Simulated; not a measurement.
Runs of the program on MnPd. It takes space group P4/mmm (No. 123, tetragonal). Conventional cell: a = 2.877 Å, b = 2.877 Å, c = 3.585 Å, α = 90.00°, β = 90.00°, γ = 90.00°. Around Pd (site symmetry 4/mmm) lie 8 Mn at 2.71 Å and 4 Pd at 2.88 Å. Around Mn (site symmetry 4/mmm) lie 8 Pd at 2.71 Å and 4 Mn at 2.88 Å.

```tsv
task	level	cell	k mesh	cutoff (eV)	smearing	points for each segment of the path	mesh quality	gap on the mesh (eV)	pressure (GPa)	moment (μB)	relaxed volume (Å³/atom)
band structure	BLYP	as given	9 × 9 × 8	420	fermi-dirac 0.05 eV	14	not flagged	none	10.0	4.33	-
band structure	HSEsol	as given	5 × 5 × 4	420	fermi-dirac 0.05 eV	4	coarse	none	1.7	4.77	-
relaxation of cell and atoms	PBEsol+D3(BJ)	relaxed	9 × 9 × 8	420	fermi-dirac 0.05 eV	-	not flagged	none	0.0	4.40	(a)
single point	PBEsol	as given	9 × 9 × 8	420	gaussian 0.02 eV	-	not flagged	none	-4.3	4.37	-
relaxation of cell and atoms	BLYP	relaxed	9 × 9 × 8	420	fermi-dirac 0.05 eV	-	not flagged	-	0.0	(b)	15.99
band structure	r2SCAN	as given	9 × 9 × 8	500	fermi-dirac 0.05 eV	14	not flagged	none	1.8	4.49	-
relaxation of cell and atoms	RPBE+D3(BJ)	relaxed	9 × 9 × 8	420	fermi-dirac 0.05 eV	-	not flagged	none	0.0	4.32	13.09
relaxation of cell and atoms	HSEsol	relaxed	5 × 5 × 4	420	fermi-dirac 0.05 eV	-	coarse	none	0.0	4.74	15.02
```

Alike in all rows: potentials or basis built-in PAW; spin collinear, ferromagnetic start.

Estimate the missing entries.

(a) 14.01; (b) 4.44.

Caveats: some runs use coarse meshes; the PAW data sets come from PBE, with cores solved anew for the run's functional, which leaves a small shift of forces and pressure; the plane-wave basis is chosen anew once the cell has moved, so the energies of steps on either side of that aren't comparable (some runs); the magnetic or orbital state may not be the lowest (some runs); pairwise dispersion overbinds metals, which lowers pressure and volume (some runs); the thresholds are loose for stress (some runs); the volume moved by -12 % from the deposited cell, more than functionals usually miss (some runs).

A k mesh can miss the band edges, and the runs leave out spin-orbit coupling on Pd.

A gap of «none» marks a metal or a gap under the smearing width.

Runs at the PBE level aren't shown here.

Run times: 8 timed runs behind this (inputs of 2 atoms) needed 3.6 s to 3.5 min of wall time each (median 12 s), on 2 threads of various AMD EPYC, Arm Neoverse and Intel Xeon processors. For example: BLYP band structure, 3.6 s; PBEsol single point, 3.8 s; PBEsol+D3(BJ) cell relaxation, 11 s; BLYP cell relaxation, 13 s; HSEsol cell relaxation, 2.5 min; HSEsol band structure, 3.5 min. Launch command: `dft run input.yaml --threads 2 --pin off --max-ram 5632MiB --backend cpu --events-out ev --progress --plain --runs-dir out`. This isn't a like-for-like benchmark. The hosts were shared with other jobs. The program was a development build.
